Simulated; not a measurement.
InP under changes of volume

One of the cells (21.227 Å³/atom); the others are scaled copies at fixed shape and fractional positions:

```
In P
1.0
     0.00000    2.76883    2.76883
     2.76883    0.00000    2.76883
     2.76883    2.76883    0.00000
In P
1 1
Direct
  0.00000 0.00000 0.00000
  0.50000 0.50000 0.50000
```

Measurements of this composition are mostly on another form, of space group No. 216.

| Quantity | Value |
| --- | --- |
| Program | unnamed code |
| Functional | r2SCAN |
| Potentials or basis | all-electron LAPW, scalar-relativistic |
| Cutoff | 195 eV (chosen from the basis error) |
| Basis error allowed | 0.001 eV/atom |
| k mesh | 8 × 8 × 8 |
| Occupations | fermi-dirac, width 0.05 eV |
| Spin | no spin polarisation |

```csv
volume (Å³/atom),energy over the lowest point (meV/atom),pressure (GPa)
19.953,?,?
20.378,1.11,1.4
20.803,0.00,-0.4
21.227,3.41,-2.0
21.652,10.83,-3.4
22.076,21.80,-4.7
22.501,35.91,-5.8
```

What does the run at 19.953 Å³/atom give?

Energy over the lowest point 7.31 meV/atom; pressure 3.4 GPa.

Worked out: A Birch-Murnaghan fit of order 3 (a polynomial in V^(-2/3)) to the other rows has its minimum at 20.69 Å³/atom with B0 = V·E''(V) = 86 GPa and B' = 4.9. It gives 7.35 meV/atom at 19.953 Å³/atom, against the run's 7.31, and -dE/dV = 3.4 GPa, against 3.4.

Energies are extrapolated to zero smearing.

Run times: 7 timed runs behind this (r2SCAN single point; inputs of 2 atoms) needed 11 to 17 s of wall time each (median 13 s), on one thread of AMD EPYC 7R43 (Zen 3). Launch command: `dft run input.yaml --threads 1 --pin off --max-ram 3072MiB --backend cpu --events-out ev --progress --plain --runs-dir out`. The hosts were shared with other jobs. The program was a development build.
